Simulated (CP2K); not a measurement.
# MgTe: single point with rev-vdW-DF2

Crystal: MgTe.

```
CELL_PARAMETERS angstrom
4.20360 0.00000 0.00000
2.10180 3.64043 0.00000
2.10180 1.21348 3.43223
ATOMIC_POSITIONS crystal
Te 0.50536 0.49056 0.49224
Mg 0.00765 0.00719 0.99477
```

The cell comes from a database or a generator and needn't be the stable form of this composition.

The cell isn't the ideal one: atoms moved at random, drawn with an rms of 0.05 Å.

```json
{
  "Program": "CP2K 2026.2",
  "Task": "single point",
  "Functional": "rev-vdW-DF2",
  "Potentials or basis": "GTH_POTENTIALS Te GTH-PBE-q6, Mg GTH-PBE-q10; DZVP-MOLOPT-SR-GTH basis",
  "Density cutoff": "19048 eV",
  "k mesh": "8 × 8 × 8",
  "Occupations": "fermi-dirac, width 0.01 eV",
  "Spin": "no spin polarisation",
  "SCF solver": "diagonalisation with k points",
  "Quickstep method": "GPW",
  "EPS_DEFAULT": "1.0E-9",
  "EPS_SCF": "1.0E-6",
  "MAX_SCF": "100",
  "SCF_GUESS": "ATOMIC",
  "k points reduced by the point group": "yes",
  "Mesh centred on Gamma": "yes",
  "CHOLESKY": "OFF",
  "EPS_EIGVAL": "1.0E-7",
  "MIXING METHOD": "BROYDEN_MIXING",
  "MIXING ALPHA": "0.4",
  "NBUFFER": "8",
  "NGRIDS": "4",
  "Basis sets": "Te DZVP-MOLOPT-SR-GTH-q6, Mg DZVP-MOLOPT-SR-GTH-q10",
  "Potentials": "Te GTH-PBE-q6 of GTH_POTENTIALS, Mg GTH-PBE-q10 of GTH_POTENTIALS",
  "ADDED_MOS": "[10]",
  "REL_CUTOFF (Ry)": "60 Ry",
  "MIXING BETA (1/bohr)": "1.5 1/bohr",
  "CUTOFF of the grids": "1400 Ry",
  "Cutoff of the non-local correlation (Ry)": "300"
}
```

The pressure is 2.0 GPa, the band gap on the k mesh is 0.24 eV, indirect (least direct gap 2.08 eV) and the mulliken charges are Te -0.53; Mg +0.53 e.

Stress tensor (GPa, compression positive):
```
 1.92  0.00 -0.12
 0.00  2.04  0.04
-0.12  0.04  2.02
```

Levels at points of the mesh, in eV from the valence-band top:
```tsv
k point	band 6	band 7	band 8	band 9	band 10	band 11
(0.00, 0.00, 0.00)	-0.04	-0.03	-0.03	2.06	8.66	8.74
(0.00, 0.00, 0.50)	-4.94	-0.45	-0.44	3.65	4.54	4.56
(0.00, 0.50, 0.00)	-4.93	-0.45	-0.44	3.65	4.53	4.56
(0.00, 0.50, 0.50)	-4.16	-1.87	-1.87	0.24	6.64	10.73
(0.50, 0.00, 0.00)	-4.94	-0.45	-0.44	3.65	4.54	4.56
(0.50, 0.00, 0.50)	-4.16	-1.87	-1.87	0.24	6.58	10.73
(0.50, 0.50, 0.00)	-4.16	-1.87	-1.87	0.24	6.64	10.73
(0.50, 0.50, 0.50)	-4.92	-0.45	-0.44	3.63	4.54	4.55
```

Wall time 63 s on 1 thread of Arm Neoverse N1, on a shared host, peak memory 0.8 GiB.

Caveat: Mulliken charges move with the basis; the magnetic or orbital state may not be the lowest; the potentials were made for another functional, which shifts forces and pressure; spin-orbit coupling is left out, which moves the levels of the heavy elements; the basis of atomic orbitals isn't converged, which shifts pressures, moduli and gaps. A k mesh can miss the band edges.
